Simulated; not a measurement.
Runs of the program on TaRu. It takes space group Pm-3m (No. 221, cubic). The conventional cell has a = 3.187 Å, b = 3.187 Å, c = 3.187 Å, α = 90.00°, β = 90.00°, γ = 90.00°. Around Ta (site symmetry m-3m) lie 8 Ru at 2.76 Å. Ru (site symmetry m-3m) has 8 Ta at 2.76 Å as nearest neighbours.

```csv
task,level,potentials or basis,spin,k mesh,cutoff (eV),basis error allowed,pressure (GPa),V0 of scaled cells (Å³/atom),B0 (GPa)
band structure,PBEsol,"all-electron LAPW, non-relativistic",off,8 × 8 × 8,269,0.001 eV/atom,-0.9,-,-
band structure,PBEsol,"all-electron LAPW, inner shells corrected to Dirac's equation",off,8 × 8 × 8,271,0.001 eV/atom,(a),-,-
band structure,PBEsol,"all-electron LAPW, relativistic spinors","SOC, no magnetisation",6 × 6 × 6,271,0.001 eV/atom,-10.9,-,-
single point,PBEsol,"all-electron LAPW, scalar-relativistic",off,8 × 8 × 8,271,0.001 eV/atom,-10.6,-,-
equation of state,PBEsol,"all-electron LAPW, scalar-relativistic",off,8 × 8 × 8,-,0.001 eV/atom,-,15.51,271
band structure,PBEsol,"all-electron LAPW, scalar-relativistic",off,6 × 6 × 6,271,0.001 eV/atom,-10.9,-,-
band structure,LDA,"all-electron LAPW, scalar-relativistic",off,8 × 8 × 8,271,0.001 eV/atom,-15.7,-,-
equation of state,PBEsol,"all-electron LAPW, scalar-relativistic",off,8 × 8 × 8,-,0.0005 eV/atom,-,15.51,271
band structure,PBEsol,all-electron PAW datasets made for the crystal,off,8 × 8 × 8,260,-,-10.6,-,-
```

Alike in all rows: cell as given; smearing fermi-dirac 0.05 eV.

Q: Estimate the missing entries.

A: (a) -10.5.

Caveats: the k mesh is thin for a metal, which can move the energy by tens of meV per atom (some runs); relativity is left out, which matters for the heavier elements (some runs).

Not every run made on this cell is shown here.

Wall time of the runs with 2 atoms in the input: PBEsol single point, 20 s; LDA band structure, 25 s; PBEsol band structure (4 runs), 32 to 62 s each; PBEsol equation of state (2 runs), 2.6 to 2.9 min each; PBEsol band structure with spin-orbit coupling, 3.6 min. They ran on one thread of various Arm Neoverse and Intel Xeon processors. The times give a sense of scale, and aren't a controlled comparison. The hosts were shared, so the times are rough. The program was a development build.
